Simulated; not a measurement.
Single points with r2SCAN, PAW, spin-restricted, at the geometries given.

Question: Rank them by the largest force on an atom, smallest first.
A.
BaBr (500 eV, 7×7×7 mesh on the cell that ran, as a rule the primitive one, cold 0.0155 eV)
```
Ba Br
1.0
     0.00000    3.33108    3.33108
     3.33108    0.00000    3.33108
     3.33108    3.33108    0.00000
Ba Br
1 1
Cartesian
  0.0000 0.0000 0.0000
  3.3311 3.3311 3.3311
```
B.
LaRe2P2 (500 eV, 6×6×6 mesh on the cell that ran, as a rule the primitive one, fermi-dirac 0.1 eV)
Space group Imma (No. 74). a = 4.191 Å, b = 4.283 Å, c = 21.271 Å, α = 90.00°, β = 90.00°, γ = 90.00°
```csv
atom,site,symmetry,x,y,z
P,4e,mm2,0.5000,0.2500,0.1060
Re,4e,mm2,0.0000,0.7500,0.9629
Re,4e,mm2,0.5000,0.2500,0.9619
La,4e,mm2,0.0000,0.7500,0.1650
P,4e,mm2,0.5000,0.2500,0.2160
```
C.
Se (500 eV, 7×7×5 mesh on the cell that ran, as a rule the primitive one, fermi-dirac 0.035 eV)
```
Se
1.0
     4.35567    0.00000    0.00000
    -2.17783    3.77212    0.00000
     0.00000    0.00000    4.94400
Se
3
Direct
  0.22540 0.00000 0.33333
  0.00000 0.22540 0.66667
  0.77460 0.77460 0.00000
```

Answer: A (0.00 eV/Å), C (0.12 eV/Å), B (1.35 eV/Å).

Origins: Se, a database entry at a rescaled volume; BaBr, a known structure type with other elements, at an estimated volume; LaRe2P2, a known structure type with other elements, at an estimated volume. Caveats for one or more cells: many states at the Fermi level without spin polarisation, so a magnetic state may lie lower.

Timing: 3 timed runs behind this (inputs of 2 to 10 atoms) took 14 s to 2.4 min of wall time each, on one thread (processor not recorded). The program was a development build.
